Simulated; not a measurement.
**EuZn: strain and displacement**

```
CELL_PARAMETERS angstrom
3.74120 0.00000 0.00000
0.00000 3.74120 0.00000
0.00000 0.00000 3.74120
ATOMIC_POSITIONS crystal
Eu 0.00000 0.00000 0.00000
Zn 0.50000 0.50000 0.50000
```

Atoms are numbered in the order listed.

The conventional cell has a = 3.741 Å, b = 3.741 Å, c = 3.741 Å, α = 90.00°, β = 90.00°, γ = 90.00°. Eu (atom 1) is surrounded by 8 Zn at 3.24 Å. Zn (atom 2) is surrounded by 8 Eu at 3.24 Å.

Structure from Materials Project entry mp-1261 (possibly hypothetical), not relaxed further.

Where the f shell is localised, expect the real compound to differ from this run without U.

The magnetic state is the one reached from the start moments; no search over orders was made, so it needn't be the ground state.

No spin–orbit coupling, which matters for the heavy atoms here.

The calculation used an electronic-structure code, DFT, PBE, PAW with the program's default frozen-core files, scalar-relativistic.

Numerical set-up: a Γ-centred 10×10×10 k mesh, Fermi–Dirac smearing of 0.03 eV, cutoff 420 eV, spin-polarised from start moments Eu1 7 μB.

The unchanged cell is at 0.15 GPa, so energy changes include a term −P ΔV where the volume moves.

In a metal, stresses and small energies carry noise from the k mesh.

x, y and z are the Cartesian axes of the cell as listed; fractional coordinates follow a strain, and an engineering shear is twice the off-diagonal strain component.

Problem. One change gave: energy change +3.8 meV/atom; stress change (xx, yy, zz, yz, xz, xy) 1.27, 1.27, 0.80, 0.00, 0.00, 0.00 GPa, compression positive; moment 6.99 → 6.98 μB. Which change was it?
A. z strained by +4 % at fixed volume
B. x and y strained by -1.5 %, z held
C. atom 1 (Eu) moved by (0.0289, 0.0289, 0.0289) Å

Solution. B. For z strained by +4 % at fixed volume: energy change +6.1 meV/atom; stress change (xx, yy, zz, yz, xz, xy) 0.61, 0.61, -1.33, 0.00, 0.00, 0.00 GPa, compression positive; moment 6.99 → 7.00 μB. For atom 1 (Eu) moved by (0.0289, 0.0289, 0.0289) Å: energy change +1.5 meV/atom; stress change (xx, yy, zz, yz, xz, xy) 0.02, 0.02, 0.02, 0.02, 0.02, 0.02 GPa, compression positive; change of the force on Eu1 (-0.068, -0.068, -0.068) eV/Å; moment 6.99 → 6.99 μB.

Problem. What force constant does this one finite step give for Eu1 along its displacement (all its periodic images move with it)?

Solution. k = −ΔF·u/|u|² = 2.35 eV/Å², so the force pulls the atom back.

Timing: 4 timed runs behind this (inputs of 2 atoms) took 17 to 55 s of wall time each, on one thread (processor not recorded). The program was a development build.
